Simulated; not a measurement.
# VO2 (Paramontroseite): field gradients as cell or settings change, part 2 of 4

Aim: follow the field gradients at the nuclei of VO2 (Paramontroseite) through further changes. The cell is a structure deposited in the COD. Its positions were relaxed in an earlier run. Planned: z stretched by -3 %, ions relaxed; z stretched by -2 %, ions relaxed; z stretched by -1 %, ions relaxed; z stretched by +1 %, ions relaxed.

DFT, PBE, plane-wave PAW, default files, scalar-relativistic, frozen cores.

## Step 3: Z stretched by -2 %, ions relaxed

File input.yaml:

```yaml
crystal:
  lattice:
    - [9.39, 0.0, 0.0]
    - [0.0, 2.93, 0.0]
    - [0.0, 0.0, 4.7922]
  atoms:
    - { symbol: V, position: [0.1390973074, 0.25, 0.0767755523], spin: 1.0 }
    - { symbol: V, position: [0.8609026926, 0.75, 0.9232244477], spin: 1.0 }
    - { symbol: V, position: [0.3609026926, 0.75, 0.5767755523], spin: 1.0 }
    - { symbol: V, position: [0.6390973074, 0.25, 0.4232244477], spin: 1.0 }
    - { symbol: O, position: [0.7702608775, 0.25, 0.1440126076] }
    - { symbol: O, position: [0.2297391225, 0.75, 0.8559873924] }
    - { symbol: O, position: [0.7297391225, 0.75, 0.6440126076] }
    - { symbol: O, position: [0.2702608775, 0.25, 0.3559873924] }
    - { symbol: O, position: [0.9690037501, 0.25, 0.7987313311] }
    - { symbol: O, position: [0.0309962499, 0.75, 0.2012686688] }
    - { symbol: O, position: [0.5309962499, 0.75, 0.2987313312] }
    - { symbol: O, position: [0.4690037501, 0.25, 0.7012686689] }
magnetization:
  spin_polarized: true
kpoints:
  mp_grid: { grid: [4, 12, 8] }
scf:
  occupations: { method: fermi_dirac, width: 0.05 }
hamiltonian:
  xc: pbe
  pseudopotentials: { kind: paw, frozen_core: stored }
output:
  forces: true
  stress: true
  populations: true
  efg: { quadrupole_moments_barn: { V: -0.052, O: -0.02558 } }
relax:
  f_tol: 0.02
  max_steps: 60
```

On the command line:

```bash
> dft run input.yaml --threads 4 --pin off --max-ram 8192MiB --backend cpu --events-out ev --progress --plain --runs-dir out
```

The program printed:

```text
Warning: output.stress: scf.convergence.dr2_threshold = 1e-7 eV (the SCF's general default) is looser than the 1.2e-9 eV advised for a printed stress (1e-10 eV for each atom of the cell: 12). What an SCF threshold leaves in a stress goes as its square root, and in the free energy as the threshold itself, and one threshold admits the most on a small cell: of the crystals measured, under no hybrid functional and no lock of the moments, on runs that ended without the residual-converged pass, on stresses that held no estimate of that error, the worst erred by over 100 MPa in a component at 1e-7 eV an atom and by under 5 at 1e-10. Every solve of this run answers to scf.convergence.dr2_threshold, and the tensor of one is reported: a single SCF on the reported geometry and on this run's grids (its basis.xc_grid and basis.ecutrho_ratio typed), with scf.convergence.dr2_threshold at 1.2e-9 eV or tighter, prints it and tightens no other solve. Else set scf.convergence.dr2_threshold to 1.2e-9 eV or tighter. The threshold is an SCF's pass mark: one that does not reach it within its budget of iterations ends unconverged, or closes short of it on a stop that the run arms, and scf.convergence.dr2_threshold's page says what that costs each kind of run
Warning: RAYON_NUM_THREADS=4 ignored (pool sized by the plan → 4); use --threads N
Engine: dft, x86_64-unknown-linux-gnu
Pseudopotentials: kind: paw
Pseudopotential: V, paw, valence charge 13, recommended cutoff 420 eV (normal), V.paw
Pseudopotential: O, paw, valence charge 6, recommended cutoff 420 eV (normal), O.paw
Functional definition: PBE
  parameter kappa = 0.804
  parameter beta = 0.06672455060314922
  exchange = pbe_x(kappa = kappa, mu = beta*pi^2/3)
  correlation = pbe_c(beta = beta)
Crystal: 12 atoms, lattice volume = 131.846 Å³
Basis set: ecut = 420 eV, 2559 PW (Γ), exchange–correlation on 128×40×72 points (8 copies of the dense FFT grid, shifted against one another)
Bands: 64, of which v1, the nominal top of the filled ones, is band 50 counted from 1 (49 counted from 0)
Symmetry: 8 space group operations
Space group: Pnma (ITA 62), of the structure as read, at distance tolerance 5.1e-5 Å
Magnetic group: BNS 62.441 (UNI 539), of the structure as read, at distance tolerance 5.1e-5 Å
k-points: 105 of 384
Non-local potential: V, projectors of the file, l = 0: 3, l = 1: 2, l = 2: 3, l = 3: 1
Non-local potential: O, projectors of the file, l = 0: 2, l = 1: 2, l = 2: 1
PAW form: soft (Blöchl's): semilocal exchange-correlation on the pseudo side does not see the compensation charge
PAW one-centre angular grid: V, 590 points (default); XC on 64 Gauss nodes
PAW one-centre angular grid: O, 110 points (default); XC on 64 Gauss nodes
Initial density: superposition of atomic densities (chi_scale 0.1, normalization cell, long waves kept (reshape's long-wave potential 0.03 eV rms))
Starting moments: Σ|m| = 4 μB on 4 of 12 sites
Initial wavefunctions: pseudopotential atomic-orbital guess
Functional: x = pbe(κ = 0.804, μ = 0.2195149727645171), c = pbe(β = 0.06672455060314922)
SCF iter   1: F=—  HF=-16197.812508 eV  |F-HF|=—  |Δ(HF+E_count)|=         —  Δρ=2.96e-2 (↑2.91e-2 ↓2.96e-2)  dr2=4.12e0  dr2_m=2.18e-1  M=3.995 μB ∫|m|=4.408 μB  β_m=0.30  ethr=3.10e-3  ⟨swp⟩=5.7  Hψ=46016  notcnv=0
Mixer restart at iter 1: flushing history
preconditioner: auto → Kerker (q_TF=auto, 2.605 Å⁻¹)  [metal: Δε(μ)=0.003 eV  Ē_g=9.729 eV  σ=0.050 eV  W_gap=0.01  n_scr=42 (ndim 8)  ℏωp=26.7 eV  f_vac=0.019  D(μ)=7.97/eV (n_scr^D=82)]
spin=Collinear: Kerker preconditioning applied to the charge; magnetization (m = ρ↑ − ρ↓) channel mixes plain (no charge-response kernel on spin).
SCF iter   2: F=—  HF=-16196.961601 eV  |F-HF|=—  |Δ(HF+E_count)|=   8.51e-1  Δρ=2.42e-2 (↑2.42e-2 ↓2.12e-2)  dr2=2.81e0  dr2_m=1.31e-1  M=3.998 μB ∫|m|=4.510 μB  β_m=0.65  ethr=3.10e-3  ⟨swp⟩=1.6  Hψ=16253  notcnv=0  defer=71
SCF iter   3: F=—  HF=-16197.136980 eV  |F-HF|=—  |Δ(HF+E_count)|=   1.75e-1  Δρ=9.33e-3 (↑8.48e-3 ↓9.33e-3)  dr2=7.15e-1  dr2_m=5.70e-3  M=4.000 μB ∫|m|=4.765 μB  β_m=0.67  ethr=2.81e-3  ⟨swp⟩=2.1  Hψ=21437  notcnv=0  defer=370
SCF iter   4: F=—  HF=-16196.876270 eV  |F-HF|=—  |Δ(HF+E_count)|=   2.61e-1  Δρ=4.65e-3 (↑4.65e-3 ↓4.43e-3)  dr2=1.75e-1  dr2_m=1.17e-3  M=4.000 μB ∫|m|=4.910 μB  β_m=0.84  ethr=7.15e-4  ⟨swp⟩=3.0  Hψ=24206  notcnv=0  defer=434
SCF iter   5: F=—  HF=-16196.940557 eV  |F-HF|=—  |Δ(HF+E_count)|=         —  Δρ=2.70e-3 (↑2.70e-3 ↓1.74e-3)  dr2=3.15e-2  dr2_m=6.53e-4  M=4.000 μB ∫|m|=4.917 μB  β_m=0.84  ethr=1.75e-4  ⟨swp⟩=2.1  Hψ=21484  notcnv=0  defer=434
SCF iter   6: F=—  HF=-16196.951898 eV  |F-HF|=—  |Δ(HF+E_count)|=   1.13e-2  Δρ=9.36e-4 (↑9.36e-4 ↓8.90e-4)  dr2=7.26e-3  dr2_m=5.85e-5  M=4.000 μB ∫|m|=4.914 μB  β_m=0.92  ethr=3.15e-5  ⟨swp⟩=2.0  Hψ=21294  notcnv=0  defer=434
SCF iter   7: F=—  HF=-16196.957106 eV  |F-HF|=—  |Δ(HF+E_count)|=   5.21e-3  Δρ=5.65e-4 (↑5.64e-4 ↓5.65e-4)  dr2=2.14e-3  dr2_m=1.15e-5  M=4.000 μB ∫|m|=4.908 μB  β_m=0.89  ethr=7.26e-6  ⟨swp⟩=2.0  Hψ=19135  notcnv=0  defer=434
SCF iter   8: F=—  HF=-16196.957230 eV  |F-HF|=—  |Δ(HF+E_count)|=   1.24e-4  Δρ=3.44e-4 (↑3.44e-4 ↓3.24e-4)  dr2=4.57e-4  dr2_m=5.81e-6  M=4.000 μB ∫|m|=4.905 μB  β_m=0.87  ethr=2.14e-6  ⟨swp⟩=2.0  Hψ=18697  notcnv=0  defer=434
SCF iter   9: F=—  HF=-16196.957279 eV  |F-HF|=—  |Δ(HF+E_count)|=   4.91e-5  Δρ=8.55e-5 (↑8.55e-5 ↓6.53e-5)  dr2=4.66e-5  dr2_m=4.64e-7  M=4.000 μB ∫|m|=4.901 μB  β_m=0.93  ethr=4.57e-7  ⟨swp⟩=2.0  Hψ=18764  notcnv=0  defer=434
SCF iter  10: F=—  HF=-16196.957295 eV  |F-HF|=—  |Δ(HF+E_count)|=   1.57e-5  Δρ=2.71e-5 (↑2.71e-5 ↓2.36e-5)  dr2=7.58e-6  dr2_m=5.82e-8  M=4.000 μB ∫|m|=4.900 μB  β_m=0.97  ethr=4.66e-8  ⟨swp⟩=2.1  Hψ=20043  notcnv=0  defer=434
SCF iter  11: F=-16196.957297 eV  HF=-16196.957297 eV  |F-HF|=1.95e-9  |Δ(HF+E_count)|=   1.69e-6  Δρ=7.62e-6 (↑7.62e-6 ↓6.86e-6)  dr2=4.88e-7  dr2_m=4.61e-9  M=4.000 μB ∫|m|=4.900 μB  ethr=7.58e-9  ⟨swp⟩=2.0  Hψ=38651  notcnv=0
SCF 1 converged in 11 iterations: F = -16196.957297 eV  dr2 = 4.88e-7
relax step   1: F+E_penalty+E_count = -16196.95729662 eV  Δ(F+E_penalty+E_count) = +0.000e0 eV  max|allowed force component| = 2.851e-1 eV/Å  Δτ_max = 0.0000 Å  (11 SCF iters, dr2 threshold 1.00e-5 eV, accepted)
[... 15 lines left out ...]
relax step   2: F+E_penalty+E_count = -16196.98053469 eV  Δ(F+E_penalty+E_count) = -2.324e-2 eV  max|allowed force component| = 8.654e-2 eV/Å  Δτ_max = 0.0211 Å  (8 SCF iters, dr2 threshold 5.08e-6 eV, accepted)
[... 11 lines left out ...]
relax step   3: F+E_penalty+E_count = -16196.98400402 eV  Δ(F+E_penalty+E_count) = -3.469e-3 eV  max|allowed force component| = 2.180e-2 eV/Å  Δτ_max = 0.0120 Å  (8 SCF iters, dr2 threshold 4.68e-7 eV, accepted)
[... 12 lines left out ...]
relax step   4: F+E_penalty+E_count = -16196.98438102 eV  Δ(F+E_penalty+E_count) = -3.770e-4 eV  max|allowed force component| = 1.444e-2 eV/Å  Δτ_max = 0.0131 Å  (9 SCF iters, accepted)
NSCF: frozen V_eff on 105 k-points
the search or the solves at the SCF's close seem to have found levels that the self-consistency loop had missed (the run counts 1). By its estimate they hold under 1e-12 electrons; where the run keeps them, the occupations were computed again with them
SCF converged after 9 iterations
Magnetization: 4.0000 μB (52.0000 up, 48.0000 down)
Absolute magnetization: 4.8928 μB (∫|ρ↑−ρ↓|, with the PAW one-centre terms)
Spin contamination: 0.0763 ħ² per cell (⟨S²⟩ above its minimum at these occupations)
Per-site moments (μB) at R_I (Å): [(0.8075228220844194, 0.7558067193795402), (0.8075228220844188, 0.75580671937954), (0.8075228220844188, 0.7558067193795401), (0.8075228220844185, 0.7558067193795398), (-0.067062250925135, 0.7558067193795398), (-0.06706225092513497, 0.7558067193795401), (-0.06706225092513486, 0.75580671937954), (-0.0670622509251349, 0.7558067193795402), (-0.031808549682620674, 0.7777205231759625), (-0.0318085496826205, 0.777720523175962), (-0.03180854968262063, 0.7777205231759623), (-0.03180854968262086, 0.777720523175962)]
Free energy (F): -16196.984381 eV
Harris-Foulkes:  -16196.984381 eV  (|F-HF|=3.78e-9)
Internal energy: -16196.927197 eV  (E = F + TS)
E sigma→0 (E₀):  -16196.955789 eV
Entropy (-TS):   -0.057184 eV (-4.765 meV/atom)
Fermi energy:    9.384310 eV
--- Per-component energies (eV) ---
  E_band       = -1054.308562
  E_kinetic    = 2735.020685
  E_local      = -8490.820828  (includes V_loc(G=0)·N_el)
  E_nonlocal   = 186.272982
  E_hartree    = 3491.260576
  E_xc         = -1109.070640
  E_vxc        = -1410.564745  (∫ρ·V_xc dr)
  E_paw        = -5703.707252  (= ΣΔE_a)
  E_vpaw       = -1056.760813  (= ΣTr[D̂ρ^β])
  E_aug_tail   = 0.020408  (compensation charges beyond the density's cutoff)
  E_ewald      = -7305.903129
  E_smearing   = -0.057184  (= −TS)
  E_closure    = -0.000000  (closes the sum)
  Σ components = -16196.984381   (vs F -16196.984381, Δ=0.00e0)
--- Forces (eV/Å), atoms counted from 1 ---
  atom   1  V      0.00460420     0.00000000     0.00032976
  atom   2  V     -0.00460420     0.00000000    -0.00032976
  atom   3  V     -0.00460420     0.00000000     0.00032976
  atom   4  V      0.00460420     0.00000000    -0.00032976
  atom   5  O      0.00383058     0.00000000    -0.00908176
  atom   6  O     -0.00383058     0.00000000     0.00908176
  atom   7  O     -0.00383058     0.00000000    -0.00908176
  atom   8  O      0.00383058     0.00000000     0.00908176
  atom   9  O     -0.01443639     0.00000000    -0.00571506
  atom  10  O      0.01443639     0.00000000     0.00571506
  atom  11  O      0.01443639     0.00000000    -0.00571506
  atom  12  O     -0.01443639     0.00000000     0.00571506
  max |Σ_I F_I| component: 8.67e-19 eV/Å
--- Stress (GPa, compression-positive) ---
        0.329947       0.000000       0.000000
        0.000000      -6.765133       0.000000
        0.000000       0.000000       1.098923
  P = ⅓ Tr σ = -1.7788 GPa (-17.788 kbar)
--- PAW observables at the nuclei: V_zz in 10²¹ V/m², potentials from the cell's mean, atoms counted from 1 ---
  atom   1  V  V_zz =    +2.786366   η = 0.0164   by run symmetry: allowed   C_q = -3.5035 MHz
            electrostatic potential = -2688.672271 V   contact ρ = 66008.504584 e/Å³   contact ρ_s (e/Å³): all electrons -0.610637, valence +1.224539
  atom   2  V  V_zz =    +2.786366   η = 0.0164   by run symmetry: allowed   C_q = -3.5035 MHz
            electrostatic potential = -2688.672271 V   contact ρ = 66008.504584 e/Å³   contact ρ_s (e/Å³): all electrons -0.610637, valence +1.224539
  atom   3  V  V_zz =    +2.786366   η = 0.0164   by run symmetry: allowed   C_q = -3.5035 MHz
            electrostatic potential = -2688.672271 V   contact ρ = 66008.504584 e/Å³   contact ρ_s (e/Å³): all electrons -0.610637, valence +1.224539
  atom   4  V  V_zz =    +2.786366   η = 0.0164   by run symmetry: allowed   C_q = -3.5035 MHz
            electrostatic potential = -2688.672271 V   contact ρ = 66008.504584 e/Å³   contact ρ_s (e/Å³): all electrons -0.610637, valence +1.224539
  atom   5  O  V_zz =    -2.411138   η = 0.0999   by run symmetry: allowed   C_q = +1.4913 MHz
            electrostatic potential = -622.950481 V   contact ρ = 2157.827572 e/Å³   contact ρ_s (e/Å³): all electrons -0.098526, valence -0.213284
  atom   6  O  V_zz =    -2.411138   η = 0.0999   by run symmetry: allowed   C_q = +1.4913 MHz
            electrostatic potential = -622.950481 V   contact ρ = 2157.827572 e/Å³   contact ρ_s (e/Å³): all electrons -0.098526, valence -0.213284
  atom   7  O  V_zz =    -2.411138   η = 0.0999   by run symmetry: allowed   C_q = +1.4913 MHz
            electrostatic potential = -622.950481 V   contact ρ = 2157.827572 e/Å³   contact ρ_s (e/Å³): all electrons -0.098526, valence -0.213284
  atom   8  O  V_zz =    -2.411138   η = 0.0999   by run symmetry: allowed   C_q = +1.4913 MHz
            electrostatic potential = -622.950481 V   contact ρ = 2157.827572 e/Å³   contact ρ_s (e/Å³): all electrons -0.098526, valence -0.213284
  atom   9  O  V_zz =    -1.103125   η = 0.7617   by run symmetry: allowed   C_q = +0.6823 MHz
            electrostatic potential = -623.180795 V   contact ρ = 2158.742632 e/Å³   contact ρ_s (e/Å³): all electrons -0.023789, valence -0.078152
  atom  10  O  V_zz =    -1.103125   η = 0.7617   by run symmetry: allowed   C_q = +0.6823 MHz
            electrostatic potential = -623.180795 V   contact ρ = 2158.742632 e/Å³   contact ρ_s (e/Å³): all electrons -0.023789, valence -0.078152
  atom  11  O  V_zz =    -1.103125   η = 0.7617   by run symmetry: allowed   C_q = +0.6823 MHz
            electrostatic potential = -623.180795 V   contact ρ = 2158.742632 e/Å³   contact ρ_s (e/Å³): all electrons -0.023789, valence -0.078152
  atom  12  O  V_zz =    -1.103125   η = 0.7617   by run symmetry: allowed   C_q = +0.6823 MHz
            electrostatic potential = -623.180795 V   contact ρ = 2158.742632 e/Å³   contact ρ_s (e/Å³): all electrons -0.023789, valence -0.078152
--- Band table (eV; the first three rows and the last of 210) ---
  k-point 0 ↑: bands = ["-56.7018", "-56.6971", "-56.6883", "-56.6835", "-30.6149", "-30.5799", "-30.5436", "-30.5211", "-30.5123", "-30.4719", "-30.4684", "-30.4493", "-30.4432", "-30.4318", "-30.4195", "-30.4081", "-10.5854", "-9.9469", "-9.8535", "-9.3491", "-9.0067", "-8.8496", "-8.8005", "-8.6999", "2.0517", "2.6030", "2.6160", "2.8240", "3.4842", "3.5305", "3.5906", "3.6810", "3.7474", "3.9819", "4.0254", "4.2192", "4.9110", "5.3588", "5.4743", "5.5083", "5.7599", "6.0589", "6.2835", "6.4691", "6.5924", "7.1995", "7.2222", "7.3297", "8.7323", "8.7382", "9.2008", "9.2345", "9.4096", "9.4908", "9.5424", "9.7455", "9.9963", "10.0642", "10.5690", "10.9064", "11.6072", "12.3454", "12.8253", "13.0813"]
[... 3 lines left out ...]
--- Relaxed structure (4 steps of the walk, 4 accepted, 0 SCFs on fresh bases) ---
  F+E_penalty+E_count = -16196.98438102 eV   max|allowed force component| = 1.444e-2 eV/Å
  atoms:
    - { symbol: V, position: [0.13734581095935358, 0.25, 0.0800115879337585] }
    - { symbol: V, position: [0.8626541890406465, 0.75, 0.9199884120662416] }
    - { symbol: V, position: [0.3626541890406465, 0.75, 0.5800115879337585] }
    - { symbol: V, position: [0.6373458109593537, 0.25, 0.4199884120662415] }
    - { symbol: O, position: [0.7708767183625913, 0.25, 0.14119243903181286] }
    - { symbol: O, position: [0.22912328163740878, 0.75, 0.8588075609681871] }
    - { symbol: O, position: [0.7291232816374088, 0.75, 0.6411924390318129] }
    - { symbol: O, position: [0.2708767183625913, 0.25, 0.35880756096818717] }
    - { symbol: O, position: [0.970906996574113, 0.25, 0.7921717202669954] }
    - { symbol: O, position: [0.029093003425887172, 0.75, 0.20782827973300447] }
    - { symbol: O, position: [0.5290930034258872, 0.75, 0.29217172026699556] }
    - { symbol: O, position: [0.4709069965741129, 0.25, 0.7078282797330046] }
--- Löwdin populations: 12 sites ---
  site symbol       q [e]    m [muB]
     0      V     11.6456     1.1173
     1      V     11.6456     1.1173
     2      V     11.6456     1.1173
     3      V     11.6456     1.1173
     4      O      6.6492    -0.0865
     5      O      6.6492    -0.0865
     6      O      6.6492    -0.0865
     7      O      6.6492    -0.0865
     8      O      6.6201    -0.0394
     9      O      6.6201    -0.0394
    10      O      6.6201    -0.0394
    11      O      6.6201    -0.0394
  spilling = 0.003403 (of n_electrons = 100.000000)
```

Run time: 40 s. Hardware: 4 threads of AMD EPYC 9R45 (Zen 5), shared host; peak memory 1.8 GiB.

The steps of the relaxation:

```
step  energy change (eV)  largest force component (eV/Å)
   1              0.0000                           0.285
   2             -0.0232                           0.087
   3             -0.0267                           0.022
   4             -0.0271                           0.014
```

Atom 9 and its like (O) moved farthest, 0.036 Å; the mean move was 0.024 Å.

The run ends with no gap over 0.1 eV on the mesh, largest force 0.016 eV/Å, pressure -1.8 GPa, net moment 4.00 μB.

Beside the values of step 2 (V_zz in 10²¹ V/m²):

```
site         atoms  V_zz, step 2  V_zz, step 3  η, step 2  η, step 3  m, step 2 (μB)  m, step 3 (μB)
   V    1, 2, 3, …          2.80          2.79       0.10       0.02            0.80            0.81
  O5    5, 6, 7, …         -2.44         -2.41       0.08       0.10           -0.07           -0.07
  O9  9, 10, 11, …         -1.01         -1.10       0.78       0.76           -0.03           -0.03
```

The sizes of the gradients above 0.15 moved by 1.0 % in the median, 10 % at the site that moves most (small gradients counted from 0.15; O9, -1.01 to -1.10). With rigid cores the core electrons don't respond to the crystal's field.

(Part 2 of 4 ends here.)
